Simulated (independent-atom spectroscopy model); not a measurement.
## Ion backscattering of NaCSN

Material: NaCSN, density 1.739 g/cm³ (from a cell in the Crystallography Open Database). Calculated for a thin film: kinematic factor at the mean atomic weight, Rutherford cross section in the laboratory frame with L'Ecuyer screening, area = atoms × cross section. Energy loss, isotope splitting and nuclear resonances are left out, resolution is ideal, and atoms about as light as the ion give no peak.

Input settings:

```yaml
task: "rbs"
elements: ["Na", "C", "S", "N"]
counts: [1, 1, 1, 1]
density: 1.739   # g/cm^3
ion: "Li"
ion_energy: 2.0   # MeV
scattering_angle: 150   # deg
```

Conditions: 2 MeV ⁷Li ions, scattering angle 150°.

```tsv
energy (keV)	assignment	relative intensity	kinematic factor	cross section (b/sr)
162	C	7.3	0.0809	0.0573
253	N	12.5	0.1267	0.0983
615	Na	43.4	0.3077	0.341
871	S	100.0	0.4356	0.784
```
